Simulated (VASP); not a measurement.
MnIr under changes of volume

One of the cells (13.264 Å³/atom); the others are scaled copies at fixed shape and fractional positions:

```
CELL_PARAMETERS angstrom
2.70760 0.00000 0.00000
0.00000 2.70760 0.00000
0.00000 0.00000 3.61855
ATOMIC_POSITIONS crystal
Ir 0.00000 0.00000 0.00000
Mn 0.50000 0.50000 0.50000
```

- Program: VASP 6.6.1
- Functional: PBE
- Potentials or basis: VASP PAW PBE potentials, release 64 (Ir, Mn_pv)
- Cutoff: 520 eV
- k mesh: 10 × 10 × 7
- Occupations: fermi-dirac, width 0.05 eV
- Spin: collinear spin, ferromagnetic start
- Starting moments: [0.6, 4.0] μB

```tsv
volume (Å³/atom)	energy over the lowest point (meV/atom)	pressure (GPa)	moment (μB per cell)
12.723	4.27	5.1	1.31
12.993	0.00	-0.4	1.44
13.264	4.74	-5.5	1.53
13.805	?	?	?
14.347	46.18	-9.5	2.94
```

What does the run at 13.805 Å³/atom give?

Energy over the lowest point 38.77 meV/atom; pressure -13.1 GPa; moment 1.77 μB per cell.

The energies don't lie on one smooth curve, so no fit is given. The run at 14.347 Å³/atom lies farthest off; its moment of 2.94 μB against 1.31 to 1.77 μB shows that it ended in another magnetic state.

Energies are extrapolated to zero smearing.

Timing: 5 timed runs behind this (PBE equation of state; inputs of 2 atoms) needed 61 s to 4 min of wall time each (median 72 s), on one MPI rank of Intel Xeon Platinum 8488C (Sapphire Rapids). Launch command: `mpirun -np 1 vasp_std > vasp.out`. The hosts were shared with other jobs, which can slow a run.
